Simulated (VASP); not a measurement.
Crystal: Mg3Sb2.

```
Sb Mg
1.0
     4.58200    0.00000    0.00000
    -2.29100    3.96813    0.00000
     0.00000    0.00000    7.24400
Sb Mg
2 3
Direct
  0.66667 0.33333 0.76500
  0.33333 0.66667 0.23500
  0.00000 0.00000 0.00000
  0.66667 0.33333 0.37000
  0.33333 0.66667 0.63000
```

```yaml
Program: VASP 6.6.1
Task: relaxation of cell and atoms
Functional: revPBE
Potentials_or_basis: VASP PAW PBE potentials, release 64 (Sb, Mg)
Cutoff: 600 eV
k_mesh: 7 × 7 × 4
Occupations: fermi-dirac, width 0.05 eV
Spin: no spin polarisation
```

At the start: pressure 1.9 GPa; volume 26.34 Å³/atom.

Q: How do energy, volume and symmetry change on relaxing?

A: Over 9 steps the energy falls by 11.9 meV/atom and the volume is 27.18 Å³/atom (+3.2 %); space group P-3m1 (No. 164, to 0.05 Å).

The path:
| step | energy change (eV) | largest force (eV/Å) | pressure (GPa) | volume (Å³) |
| --- | --- | --- | --- | --- |
| 1 | 0.0000 | 0.5298 | 1.91 | 131.71 |
| 2 | -0.0494 | 0.1976 | -0.31 | 137.78 |
| 3 | -0.0494 | 0.2004 | -0.29 | 137.72 |
| 4 | -0.0544 | 0.1430 | -0.17 | 137.10 |
| 5 | -0.0586 | 0.0453 | 0.05 | 136.04 |
| 6 | -0.0587 | 0.0258 | 0.09 | 135.82 |
| 7 | -0.0596 | 0.0047 | -0.02 | 136.07 |
| 8 | -0.0596 | 0.0077 | -0.05 | 136.15 |
| 9 | -0.0597 | 0.0013 | 0.02 | 135.90 |

Final structure:
```
CELL_PARAMETERS angstrom
4.63112 0.00000 0.00000
-2.31556 4.01066 0.00000
0.00000 0.00000 7.31656
ATOMIC_POSITIONS crystal
Sb 0.66667 0.33333 0.77401
Sb 0.33333 0.66667 0.22599
Mg 0.00000 0.00000 0.00000
Mg 0.66667 0.33333 0.36755
Mg 0.33333 0.66667 0.63245
```

Caveat: the PAW data sets were made with another functional, which shifts forces and pressure a little.

Timing: the revPBE cell relaxation behind this (5 atoms in its input) needed 2.4 min of wall time on one MPI rank of AMD EPYC 9R45 (Zen 5). Command: `mpirun -np 1 vasp_std > vasp.out`. The host was shared with other jobs.
